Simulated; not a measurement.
**ScF3 under changes of volume**

One of the cells (16.150 Å³/atom); the others are scaled copies at fixed shape and fractional positions:

```
CELL_PARAMETERS angstrom
4.01245 0.00000 0.00000
0.00000 4.01245 0.00000
0.00000 0.00000 4.01245
ATOMIC_POSITIONS crystal
Sc 0.00000 0.00000 0.00000
F 0.00000 0.00000 0.50000
F 0.00000 0.50000 0.00000
F 0.50000 0.00000 0.00000
```

```yaml
Program: an electronic-structure code
Functional: RPBE
Dispersion: D4
Potentials_or_basis: built-in PAW
Cutoff: "420 eV (not typed: the program's choice for these potentials)"
k_mesh: 7 × 7 × 7
Occupations: fermi-dirac, width 0.05 eV
Spin: no spin polarisation
```

```csv
volume (Å³/atom),energy over the lowest point (meV/atom),pressure (GPa),gap on the mesh (eV)
15.181,56.16,11.6,6.77
15.504,?,?,?
15.827,20.05,6.4,6.55
16.150,9.29,4.2,6.44
16.473,2.75,2.3,6.33
16.796,0.00,0.5,6.22
17.119,0.79,-1.2,6.12
```

Q: What does the run at 15.504 Å³/atom give?

A: Energy over the lowest point 35.45 meV/atom; pressure 8.9 GPa; gap on the mesh 6.66 eV.

Worked out: A Birch-Murnaghan fit of order 3 (a polynomial in V^(-2/3)) to the other rows has its minimum at 16.88 Å³/atom with B0 = V·E''(V) = 88 GPa and B' = 4.2. It gives 35.52 meV/atom at 15.504 Å³/atom, against the run's 35.45, and -dE/dV = 8.9 GPa, against 8.9. A straight line through the other rows of the gap, of slope -5.44 eV per unit of ln V, gives 6.66 eV, against the run's 6.66.

Energies are extrapolated to zero smearing.

Caveats: odd divisions of the mesh miss points on the zone boundary, where band edges often lie, so the gap on the mesh can be too wide; the PAW data sets come from PBE, with cores solved anew for the run's functional, which leaves a small shift of forces and pressure.

A mesh can miss the band edges.

Run times: 7 timed runs behind this (RPBE+D4 single point; inputs of 4 atoms) took 1.1 to 1.4 s of wall time each (median 1.3 s), on 2 threads of Arm Neoverse V1. Launch command: `dft run input.yaml --threads 2 --pin off --max-ram 5120MiB --backend cpu --events-out ev --progress --plain --runs-dir out`. The hosts were shared with other jobs. The program was a development build.
